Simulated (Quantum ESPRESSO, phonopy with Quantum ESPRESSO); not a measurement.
## SiC (F-43m): phonons against volume

Which modes of SiC drive its thermal expansion?

Program: Quantum ESPRESSO 7.5. Level of theory: DFT PBE, scalar-relativistic, plane waves, GBRV ultrasoft pseudopotentials. Results are calculated unless marked as measured.

**What experiment says.**

For SiC, 3C polytype (zincblende) (single crystals from silicon oxide and carbon black reaction at 2800 K, annealed in air), “On melting of silicon carbide under pressure” (2012, arxiv:1210.3244) quotes earlier work: lattice constant a (a of cubic 3C-SiC starting crystals) 4.357 Å [Starting-material characterisation; no method, uncertainty or temperature given].

For SiC, beta-SiC (3C, zinc blende) (near-stoichiometric polycrystalline SiC fibers (Hi-S, SA, Sylramic; C/Si below 1.1), cross sections, 300 K), “Non-Destructive Mechanical Characterization of Sic Fibers by Raman Spectroscopy” (2007, arxiv:cond-mat/0701342) gives, by micro-Raman backscattering, 514.5 nm: Raman mode (TO at Gamma (degenerate TO1/TO2), approximate peak position) about 796 cm⁻¹ [polymer-derived SiC fibers with excess carbon and stacking disorder; satellite line near …].

For SiC, 3C (zinc blende) (high-purity CVD 3C-SiC wafer, 292 K), “Optical properties of silicon carbide for astrophysical applications I. New laboratory infrared reflectance spectra and optical constants” (2008, arxiv:0803.1210) gives, by FTIR reflectance, classical dispersion analysis: infrared mode (TO at Gamma) about 797.5 cm⁻¹ [TO position from reflectance band and dispersion fit; imperfect surface polish].

This is a report of a sequence of runs, with most program output left out.

## (1) Starting point

The structure is cubic, space group F-43m (No. 216). Conventional cell: a = 4.358 Å, b = 4.358 Å, c = 4.358 Å, α = 90.00°, β = 90.00°, γ = 90.00°. Nearest to Si lie 4 C at 1.89 Å. Nearest to C lie 4 Si at 1.89 Å. Farther neighbours are not listed.

## (2) Probe on a coarse mesh

Before spending time, one coarse run tells the gap and the pressure of the starting cell.

probe.in

```
&control
   calculation = 'scf'
   prefix = 'x'
   outdir = './tmp'
   pseudo_dir = './pseudo'
   tprnfor = .true.
   tstress = .true.
   verbosity = 'high'
/
&system
   ibrav = 0
   nat = 2
   ntyp = 2
   ecutwfc = 45.0
   ecutrho = 270.0
   occupations = 'smearing'
   smearing = 'gaussian'
   degauss = 0.01
/
&electrons
   conv_thr = 1.0d-07
   mixing_beta = 0.7
   electron_maxstep = 100
/
ATOMIC_SPECIES
 Si     28.0850  Si.upf
 C      12.0110  C.upf
CELL_PARAMETERS angstrom
     0.000000000    2.179000000    2.179000000
     2.179000000    0.000000000    2.179000000
     2.179000000    2.179000000    0.000000000
ATOMIC_POSITIONS crystal
 Si     0.000000000   0.000000000   0.000000000
 C      0.250000000   0.250000000   0.250000000
K_POINTS automatic
 8 8 8 0 0 0
```

Command:

```
$ OMP_NUM_THREADS=1 mpirun -n 4 pw.x -nk 4 -in probe.in > probe.out
```

Run time: 1.7 s. Hardware: 4 MPI ranks of Arm Neoverse V1, shared host.

Numbers from this step:

```yaml
volume_per_atom: 10.35 Å³
pressure: 3.044 GPa
gap_on_the_k_mesh: 1.369 eV
```

The start is under 3.0 GPa at this level and looks like an insulator or semiconductor on this mesh.

## (3) Finding the static equilibrium

The vibrations must be taken about the equilibrium of this functional, not about the starting cell, so the structure is relaxed.

relax.in

```
&control
   calculation = 'vc-relax'
   prefix = 'x'
   outdir = './tmp'
   pseudo_dir = './pseudo'
   tprnfor = .true.
   tstress = .true.
   forc_conv_thr = 2.0d-05
   etot_conv_thr = 1.0d-07
   nstep = 40
/
&system
   ibrav = 0
   nat = 2
   ntyp = 2
   ecutwfc = 45.0
   ecutrho = 270.0
   occupations = 'fixed'
   nbnd = 6
/
&electrons
   conv_thr = 1.0d-11
   mixing_beta = 0.7
   electron_maxstep = 100
/
&ions
/
&cell
   press_conv_thr = 0.1
/
ATOMIC_SPECIES
 Si     28.0850  Si.upf
 C      12.0110  C.upf
CELL_PARAMETERS angstrom
     0.000000000    2.179000000    2.179000000
     2.179000000    0.000000000    2.179000000
     2.179000000    2.179000000    0.000000000
ATOMIC_POSITIONS crystal
 Si     0.000000000   0.000000000   0.000000000
 C      0.250000000   0.250000000   0.250000000
K_POINTS automatic
 10 10 10 0 0 0
```

Command:

```
$ OMP_NUM_THREADS=1 mpirun -n 4 pw.x -nk 4 -in relax.in > relax.out
```

The job ended after 7.8 s (4 MPI ranks; 31 s of CPU time).

The steps of the relaxation:

| step | energy less that of the first step (eV) | largest force (eV/Å) | volume (Å³) |
| --- | --- | --- | --- |
| 1 | 0.0000 | 0.0000 | 20.69 |
| 2 | -0.0026 | 0.0000 | 21.01 |
| 3 | -0.0027 | 0.0000 | 20.98 |
| 4 | -0.0027 | 0.0000 | 20.98 |
| 5 | -0.0029 | 0.0000 | 20.98 |

| conventional cell, symmetrised | before | after | change |
| --- | --- | --- | --- |
| a (Å) | 4.358 | 4.378 | +0.5 % |
| b (Å) | 4.358 | 4.378 | +0.5 % |
| c (Å) | 4.358 | 4.378 | +0.5 % |
| volume (Å³/atom) | 10.35 | 10.49 | +1.4 % |

Final coordinates:

```cif
data_structure
_symmetry_space_group_name_H-M 'P 1'
_symmetry_Int_Tables_number 1
_cell_length_a 3.0958
_cell_length_b 3.0958
_cell_length_c 3.0958
_cell_angle_alpha 60.000
_cell_angle_beta 60.000
_cell_angle_gamma 60.000
_cell_volume 20.98
loop_
_atom_site_label
_atom_site_type_symbol
_atom_site_fract_x
_atom_site_fract_y
_atom_site_fract_z
_atom_site_occupancy
Si1 Si 0.00000 0.00000 0.00000 1
C2 C 0.25000 0.25000 0.25000 1
```

Numbers from this step:

* volume per atom: 10.49 Å³
* pressure: 0.007000 GPa
* gap on the k-mesh: 1.382 eV

After the last step pw.x solved the final cell once more on a basis chosen for it, which moves the energy without moving the atoms.

## (4) Self-consistent run

A tight ground state at this cell gives the energy of this member; its pressure is the stress at this cutoff, which can carry an offset from the finite basis.

scf.in

```
&control
   calculation = 'scf'
   prefix = 'x'
   outdir = './tmp'
   pseudo_dir = './pseudo'
   tprnfor = .true.
   tstress = .true.
/
&system
   ibrav = 0
   nat = 2
   ntyp = 2
   ecutwfc = 45.0
   ecutrho = 270.0
   occupations = 'fixed'
   nbnd = 6
/
&electrons
   conv_thr = 1.0d-12
   mixing_beta = 0.7
   electron_maxstep = 100
/
ATOMIC_SPECIES
 Si     28.0850  Si.upf
 C      12.0110  C.upf
CELL_PARAMETERS angstrom
     0.000000000    2.189039057    2.189039057
     2.189039057    0.000000000    2.189039057
     2.189039057    2.189039057    0.000000000
ATOMIC_POSITIONS crystal
 Si     0.000000000   0.000000000   0.000000000
 C      0.250000000   0.250000000   0.250000000
K_POINTS automatic
 12 12 12 0 0 0
```

Command:

```
$ OMP_NUM_THREADS=1 mpirun -n 4 pw.x -nk 4 -in scf.in > scf.out
```

Elapsed: 3.4 s, on 4 MPI ranks; 13 s of CPU time.

This step gave:

| Item | Value |
| --- | --- |
| pressure | 0.005 GPa |

On a basis chosen for the relaxed cell the pressure is 0.005 GPa, small enough for phonons.

## (5) Zone-centre response

In a polar crystal the Born charges and ε∞ give the long-range dipole term that a finite supercell misses. They are those of this k-mesh and were not tested on a denser one; where the gap is small they converge slowly, and the LO modes with them.

ph.in

```
phonons
&inputph
   prefix = 'x'
   outdir = './tmp'
   fildyn = 'x.dyn'
   tr2_ph = 1.0d-18
   epsil = .true.
/
0.000000000 0.000000000 0.000000000
```

scf.in is that of step 4.

Command:

```
$ OMP_NUM_THREADS=1 mpirun -n 4 ph.x -nk 4 -in ph.in > ph.out
```

Elapsed: 27 s, on 4 MPI ranks; 1.8 min of CPU time.

Numbers from this step:

```
Γ frequencies : 2.64, 2.64, 2.64, 776.4, 776.4, 776.4 cm⁻¹ (negative: imaginary)
Γ symmetry    : T_2 G_15 P_4 I+R, T_2 G_15 P_4 I+R, T_2 G_15 P_4 I+R, T_2 G_15 P_4 I+R, T_2 G_15 P_4 I+R, T_2 G_15 P_4 I+R
```

ε∞:

```
6.99 0.00 0.00
0.00 6.99 0.00
0.00 0.00 6.99
```

Born charge (rows field, columns displacement), before the sum rule (e), principal values of the symmetric part by kind of site:

| atom | atoms with these values | low | middle | high | mean |
| --- | --- | --- | --- | --- | --- |
| Si1 | 1 | 2.71 | 2.71 | 2.71 | 2.71 |
| C2 | 1 | -2.71 | -2.71 | -2.71 | -2.71 |

In full for Si1:

```
2.71 0.00 0.00
0.00 2.71 0.00
0.00 0.00 2.71
```

The Born charges sum to zero within 0.0021 e; the rest is removed before use. Acoustic frequencies in this log differ from zero by the error of the sum rule, which ph.x does not impose.

## (6) Forces on a displaced cell

One atom (for the harmonic constants) or a pair of atoms (for the cubic ones) is moved by a few hundredths of an ångström; the forces on all atoms give a column of force constants. The threshold is tight because the forces are small.

System of this step: SiC. The cell holds 54 atoms: 27 Si and 27 C. Its edges and angles: a = 9.287 Å, b = 9.287 Å, c = 9.287 Å, α = 60.0°, β = 60.0°, γ = 60.0°. It derives from SiC, repeated 3×3×3.

disp-00001.in

```
&control
   calculation = 'scf'
   prefix = 'x'
   outdir = './tmp'
   pseudo_dir = './pseudo'
   tprnfor = .true.
   disk_io = 'none'
/
&system
   ibrav = 0
   nat = 54
   ntyp = 2
   ecutwfc = 45.0
   ecutrho = 270.0
   occupations = 'fixed'
   nbnd = 110
/
&electrons
   conv_thr = 1.0d-11
   mixing_beta = 0.7
   electron_maxstep = 100
/
ATOMIC_SPECIES
 Si     28.0850  Si.upf
 C      12.0110  C.upf
CELL_PARAMETERS angstrom
     0.000000000    6.567117171    6.567117171
     6.567117171    0.000000000    6.567117171
     6.567117171    6.567117171    0.000000000
ATOMIC_POSITIONS crystal
 Si     0.002153477   0.000000000   0.000000000
 Si     0.333333333   0.000000000   0.000000000
 Si     0.666666667   0.000000000   0.000000000
 Si     0.000000000   0.333333333   0.000000000
 Si     0.333333333   0.333333333   0.000000000
 Si     0.666666667   0.333333333   0.000000000
 Si     0.000000000   0.666666667   0.000000000
 Si     0.333333333   0.666666667   0.000000000
[... 42 atom lines left out ...]
 C      0.750000000   0.416666667   0.750000000
 C      0.083333333   0.750000000   0.750000000
 C      0.416666667   0.750000000   0.750000000
 C      0.750000000   0.750000000   0.750000000
K_POINTS automatic
 3 3 3 0 0 0
```

Command:

```
$ OMP_NUM_THREADS=1 mpirun -n 2 pw.x -nk 2 -in disp-00001.in > disp-00001.out
```

It took 18 min on 2 MPI ranks; 37 min of CPU time.

This step gave:

```yaml
gap_on_the_k_mesh: 1.520 eV
```

Force (size) by element, in eV/Å:

| element | atoms | mean | spread (r.m.s.) | least | largest |
| --- | --- | --- | --- | --- | --- |
| Si | 27 | 0.036 | 0.091 | 0.000 | 0.496 |
| C | 27 | 0.021 | 0.042 | 0.001 | 0.168 |

The atoms with the largest values:

| atom | x, y, z (Å) | force (eV/Å) |
| --- | --- | --- |
| Si1 | 0.00, 0.01, 0.01 | -0.012, -0.350, -0.350 |
| C28 | 1.09, 1.09, 1.09 | 0.070, 0.108, 0.108 |
| C30 | 1.09, 5.47, 5.47 | -0.059, 0.099, 0.099 |
| C34 | 5.47, 1.09, 5.47 | 0.001, 0.039, 0.040 |
| C46 | 5.47, 5.47, 1.09 | 0.001, 0.040, 0.039 |
| Si2 | 0.00, 2.19, 2.19 | -0.007, 0.037, 0.037 |
| Si3 | 0.00, 4.38, 4.38 | 0.007, 0.037, 0.037 |
| Si6 | 2.19, 4.38, 6.57 | -0.025, 0.020, -0.025 |

At this level the gap is 1.52 eV on the k-mesh of the self-consistent run, which can miss the band edges.

## (7) Forces on a displaced cell

disp-00002.in, as its differences from disp-00001.in of step 6:

```diff
@@ -30,3 +30,3 @@
 ATOMIC_POSITIONS crystal
- Si     0.002153477   0.000000000   0.000000000
+ Si     0.000000000   0.000000000   0.000000000
  Si     0.333333333   0.000000000   0.000000000
@@ -57,3 +57,3 @@
  Si     0.666666667   0.666666667   0.666666667
- C      0.083333333   0.083333333   0.083333333
+ C      0.085486810   0.083333333   0.083333333
  C      0.416666667   0.083333333   0.083333333
```

Command:

```
$ OMP_NUM_THREADS=1 mpirun -n 2 pw.x -nk 2 -in disp-00002.in > disp-00002.out
```

Wall time 19 min (2 MPI ranks); 38 min of CPU time.

## (8) Phonons, V/V0 1

This step: DFT PBE, scalar-relativistic, plane waves, GBRV ultrasoft pseudopotentials (phonopy with Quantum ESPRESSO 4.10.0 / 7.5).

It took 19 min on 4 threads; 74 min of CPU time.

This step gave:

```yaml
point_group: -43m
highest_frequency: 946.5 cm⁻¹
debye_temperature_from_the_second_moment: 1157 K
lowest_frequency_on_the_path: 0 cm⁻¹
zero_point_energy: 0.2164 eV/cell
gamma_frequencies: 0, 0, 0, 776.6, 776.6, 776.6 cm⁻¹ (negative: imaginary)
```

Phonopy, LO-TO term from ph.x's tensors. Phonon branches along the path, in cm⁻¹:

| point | branch 1 | branch 2 | branch 3 | branch 4 | branch 5 | branch 6 |
| --- | --- | --- | --- | --- | --- | --- |
| Γ | 0 | 0 | 0 | 777 | 777 | 946 |
| halfway | 266 | 266 | 394 | 758 | 758 | 896 |
| X | 365 | 365 | 613 | 747 | 747 | 828 |
| halfway | 362 | 388 | 596 | 744 | 746 | 829 |
| U | 349 | 436 | 556 | 740 | 741 | 835 |
| jump to K | 349 | 436 | 556 | 740 | 741 | 835 |
| halfway | 215 | 308 | 419 | 755 | 771 | 873 |
| Γ | 0 | 0 | 0 | 777 | 777 | 946 |
| halfway | 188 | 188 | 399 | 763 | 763 | 897 |
| L | 266 | 266 | 595 | 748 | 748 | 824 |
| halfway | 319 | 386 | 554 | 744 | 746 | 831 |
| W | 389 | 433 | 540 | 732 | 752 | 831 |
| halfway | 377 | 393 | 582 | 740 | 750 | 829 |
| X | 365 | 365 | 613 | 747 | 747 | 828 |

Harmonic. Thermo, by row:

| T (K) | F_vib (meV/atom) | S (J/mol-atom/K) | C_V (J/mol-atom/K) |
| --- | --- | --- | --- |
| 0 | 108.2 | 0 | 0 |
| 50 | 108.2 | 0.085 | 0.293 |
| 100 | 108 | 0.817 | 2.353 |
| 150 | 107.2 | 2.33 | 5.372 |
| 200 | 105.5 | 4.305 | 8.487 |
| 250 | 102.7 | 6.513 | 11.35 |
| 300 | 98.73 | 8.803 | 13.77 |
| 350 | 93.58 | 11.08 | 15.73 |
| 400 | 87.26 | 13.29 | 17.3 |
| 450 | 79.83 | 15.4 | 18.53 |
| 500 | 71.32 | 17.4 | 19.52 |
| 550 | 61.81 | 19.3 | 20.31 |
| 600 | 51.34 | 21.1 | 20.94 |
| 650 | 39.96 | 22.79 | 21.46 |
| 700 | 27.73 | 24.4 | 21.89 |
| 750 | 14.69 | 25.92 | 22.25 |
| 800 | 0.87 | 27.37 | 22.55 |
| 850 | -13.67 | 28.74 | 22.8 |
| 900 | -28.91 | 30.05 | 23.02 |
| 950 | -44.81 | 31.3 | 23.2 |
| 1000 | -61.34 | 32.5 | 23.36 |

The modes has structure finer than the step of the table below, so its rows give means over 50 cm⁻¹, whole bins alone (the curve runs from -10 to 983 cm⁻¹). Peaks (cm⁻¹: height): C 745.5: 0.0547, 832.9: 0.0285; Si 358.4: 0.0107, 539.5: 0.0121, 751.8: 0.0129, 839.2: 0.00226.

Phonopy on the run's constants, 21x21x21 mesh, Gaussian sigma 7.1 cm⁻¹. The modes by wavenumber; means over each step; values in 1/cm⁻¹/cell:

| wavenumber (cm⁻¹) | C | Si |
| --- | --- | --- |
| 50 | 3.7e-5 | 8.6e-5 |
| 100 | 1.7e-4 | 4.0e-4 |
| 150 | 3.8e-4 | 9.3e-4 |
| 200 | 7.5e-4 | 0.00197 |
| 250 | 0.00153 | 0.00452 |
| 300 | 0.00226 | 0.00791 |
| 350 | 0.00209 | 0.00995 |
| 400 | 0.00115 | 0.00645 |
| 450 | 6.9e-4 | 0.00360 |
| 500 | 6.4e-4 | 0.00371 |
| 550 | 5.3e-4 | 0.00865 |
| 600 | 4.6e-5 | 0.00154 |
| 650 | 0 | 1.9e-6 |
| 700 | 2.4e-4 | 2.5e-5 |
| 750 | 0.0310 | 0.00737 |
| 800 | 0.00272 | 4.7e-4 |
| 850 | 0.0131 | 0.00149 |
| 900 | 0.00228 | 7.8e-4 |
| 950 | 3.6e-4 | 1.5e-4 |

No LO-TO term. Modes at Γ, with each element's share of the kinetic energy:

| mode | frequency (cm⁻¹) | symmetry | Si % | C % |
| --- | --- | --- | --- | --- |
| 1 | 0.0 | T2 | 70 | 30 |
| 2 | 0.0 | T2 | 70 | 30 |
| 3 | 0.0 | T2 | 70 | 30 |
| 4 | 776.6 | T2 | 30 | 70 |
| 5 | 776.6 | T2 | 30 | 70 |
| 6 | 776.6 | T2 | 30 | 70 |

Displacements in mode 5 (776.6 cm⁻¹), the largest set to 1:
```
Si1 -0.43  0.00  0.00
C2   1.00  0.00  0.00
```

No mode is imaginary beyond numerical noise along the path.

The time given is that of the 2 pw.x runs on displaced cells behind this step.

The supercell is 7.6 Å across at its narrowest and was not tested against a larger one: only its own wavevectors are exact, and acoustic branches between them, with the entropy at low temperature, can be off.

## (9) Self-consistent run, V/V0 1.015

This step: DFT PBE, scalar-relativistic, plane waves, GBRV ultrasoft pseudopotentials (Quantum ESPRESSO 7.5).

System of this step: SiC. Symmetry: F-43m, No. 216, cubic system. Conventional cell: a = 4.400 Å, b = 4.400 Å, c = 4.400 Å, α = 90.00°, β = 90.00°, γ = 90.00°. Si has 4 C at 1.91 Å nearest. Nearest to C lie 4 Si at 1.91 Å. Farther neighbours are not listed.

Edit scf.in of step 5 so:

```diff
@@ -26,5 +26,5 @@
 CELL_PARAMETERS angstrom
-     0.000000000    2.189039057    2.189039057
-     2.189039057    0.000000000    2.189039057
-     2.189039057    2.189039057    0.000000000
+     0.000000000    2.199929978    2.199929978
+     2.199929978    0.000000000    2.199929978
+     2.199929978    2.199929978    0.000000000
 ATOMIC_POSITIONS crystal
```

Command:

```
$ OMP_NUM_THREADS=1 mpirun -n 4 pw.x -nk 4 -in scf.in > scf.out
```

Wall time 3.1 s (4 MPI ranks).

At this level the gap is 1.39 eV on the k-mesh of the self-consistent run, which can miss the band edges.

## (10) Born charges and dielectric tensor

ph.in is that of step 5.

scf.in is that of step 9.

Command:

```
$ OMP_NUM_THREADS=1 mpirun -n 4 ph.x -nk 4 -in ph.in > ph.out
```

Wall time 27 s (4 MPI ranks).

ε∞:

```
7.03 0.00 0.00
0.00 7.03 0.00
0.00 0.00 7.03
```

The Born charges sum to zero within 0.0021 e; the rest is removed before use. Acoustic frequencies in this log differ from zero by the error of the sum rule, which ph.x does not impose.

## (11) Forces on a displaced cell

System of this step: SiC. The cell holds 54 atoms: 27 Si and 27 C. Cell: a = 9.334 Å, b = 9.334 Å, c = 9.334 Å, α = 60.0°, β = 60.0°, γ = 60.0°. It derives from SiC, repeated 3×3×3.

Edit disp-00001.in of step 6 so:

```diff
@@ -26,7 +26,7 @@
 CELL_PARAMETERS angstrom
-     0.000000000    6.567117171    6.567117171
-     6.567117171    0.000000000    6.567117171
-     6.567117171    6.567117171    0.000000000
+     0.000000000    6.599789934    6.599789934
+     6.599789934    0.000000000    6.599789934
+     6.599789934    6.599789934    0.000000000
 ATOMIC_POSITIONS crystal
- Si     0.002153477   0.000000000   0.000000000
+ Si     0.002142816   0.000000000   0.000000000
  Si     0.333333333   0.000000000   0.000000000
```

Command:

```
$ OMP_NUM_THREADS=1 mpirun -n 2 pw.x -nk 2 -in disp-00001.in > disp-00001.out
```

Wall time 20 min (2 MPI ranks); 39 min of CPU time.

## (12) Lattice dynamics at this volume, V/V0 1.015

This step: DFT PBE, scalar-relativistic, plane waves, GBRV ultrasoft pseudopotentials (phonopy with Quantum ESPRESSO 4.10.0 / 7.5).

Run time: 20 min. Hardware: 4 threads; 78 min of CPU time.

No mode is imaginary beyond numerical noise along the path. The highest zone-centre mode (no LO–TO term) moved by -1.7 % for a volume change of +1.5 %.

The time given is that of the 2 pw.x runs on displaced cells behind this step.

## (13) Self-consistent run, V/V0 0.985

This step: DFT PBE, scalar-relativistic, plane waves, GBRV ultrasoft pseudopotentials (Quantum ESPRESSO 7.5).

System of this step: SiC. It takes space group F-43m (No. 216, cubic). Conventional cell: a = 4.356 Å, b = 4.356 Å, c = 4.356 Å, α = 90.00°, β = 90.00°, γ = 90.00°. Nearest to Si lie 4 C at 1.89 Å. Nearest to C lie 4 Si at 1.89 Å. Farther neighbours are not listed.

Edit scf.in of step 10 so:

```diff
@@ -26,5 +26,5 @@
 CELL_PARAMETERS angstrom
-     0.000000000    2.199929978    2.199929978
-     2.199929978    0.000000000    2.199929978
-     2.199929978    2.199929978    0.000000000
+     0.000000000    2.178038675    2.178038675
+     2.178038675    0.000000000    2.178038675
+     2.178038675    2.178038675    0.000000000
 ATOMIC_POSITIONS crystal
```

Command:

```
$ OMP_NUM_THREADS=1 mpirun -n 4 pw.x -nk 4 -in scf.in > scf.out
```

Run time: 3 s. Hardware: 4 MPI ranks; 12 s of CPU time.

The run ends at a pressure of 3.32 GPa.

## (14) Born charges and dielectric tensor

ph.in is that of step 10.

scf.in is that of step 13.

Command:

```
$ OMP_NUM_THREADS=1 mpirun -n 4 ph.x -nk 4 -in ph.in > ph.out
```

Wall time 25 s (4 MPI ranks); 1.7 min of CPU time.

The Born charges sum to zero within 0.0022 e; the rest is removed before use. Acoustic frequencies in this log differ from zero by the error of the sum rule, which ph.x does not impose.

## (15) A displaced supercell

System of this step: SiC. The cell holds 54 atoms: 27 Si and 27 C. Cell: a = 9.241 Å, b = 9.241 Å, c = 9.241 Å, α = 60.0°, β = 60.0°, γ = 60.0°. It derives from SiC, repeated 3×3×3.

Edit disp-00001.in of step 11 so:

```diff
@@ -26,7 +26,7 @@
 CELL_PARAMETERS angstrom
-     0.000000000    6.599789934    6.599789934
-     6.599789934    0.000000000    6.599789934
-     6.599789934    6.599789934    0.000000000
+     0.000000000    6.534116025    6.534116025
+     6.534116025    0.000000000    6.534116025
+     6.534116025    6.534116025    0.000000000
 ATOMIC_POSITIONS crystal
- Si     0.002142816   0.000000000   0.000000000
+ Si     0.002164353   0.000000000   0.000000000
  Si     0.333333333   0.000000000   0.000000000
```

Command:

```
$ OMP_NUM_THREADS=1 mpirun -n 2 pw.x -nk 2 -in disp-00001.in > disp-00001.out
```

Run time: 17 min. Hardware: 2 MPI ranks.

## (16) Phonons, V/V0 0.985

This step: DFT PBE, scalar-relativistic, plane waves, GBRV ultrasoft pseudopotentials (phonopy with Quantum ESPRESSO 4.10.0 / 7.5).

Wall time 17 min (4 threads).

Phonopy, LO-TO term from ph.x's tensors. Phonon branches along the path, in cm⁻¹:

| point | branch 1 | branch 2 | branch 3 | branch 4 | branch 5 | branch 6 |
| --- | --- | --- | --- | --- | --- | --- |
| Γ | 0 | 0 | 0 | 790 | 790 | 962 |
| halfway | 267 | 267 | 400 | 773 | 773 | 911 |
| X | 367 | 367 | 620 | 763 | 763 | 842 |
| halfway | 363 | 391 | 604 | 761 | 762 | 844 |
| U | 350 | 440 | 564 | 756 | 756 | 850 |
| jump to K | 350 | 440 | 564 | 756 | 756 | 850 |
| halfway | 214 | 311 | 424 | 770 | 786 | 887 |
| Γ | 0 | 0 | 0 | 790 | 790 | 962 |
| halfway | 188 | 188 | 405 | 777 | 777 | 912 |
| L | 266 | 266 | 604 | 763 | 763 | 838 |
| halfway | 320 | 388 | 562 | 760 | 760 | 847 |
| W | 393 | 434 | 548 | 746 | 769 | 847 |
| halfway | 380 | 394 | 590 | 755 | 766 | 844 |
| X | 367 | 367 | 620 | 763 | 763 | 842 |

No mode is imaginary beyond numerical noise along the path. The highest zone-centre mode (no LO–TO term) moved by +1.7 % for a volume change of -1.5 %.

The time given is that of the 2 pw.x runs on displaced cells behind this step.

(Part 1 of 2 ends here.)

[Logs are printed without paths, hosts, clocks, repeated set-up lines and the standing remarks that a program may print on its own settings, such as how far it seeks lower states.]

[Hosts, paths, dates, database ids (printed as entryN), source tags and the programs' standing remarks are cut or masked in the printed files.]

[A step with changed settings may run another functional than the one named; its input shows which.]

[Of the runs on displaced cells, only some may be shown.]
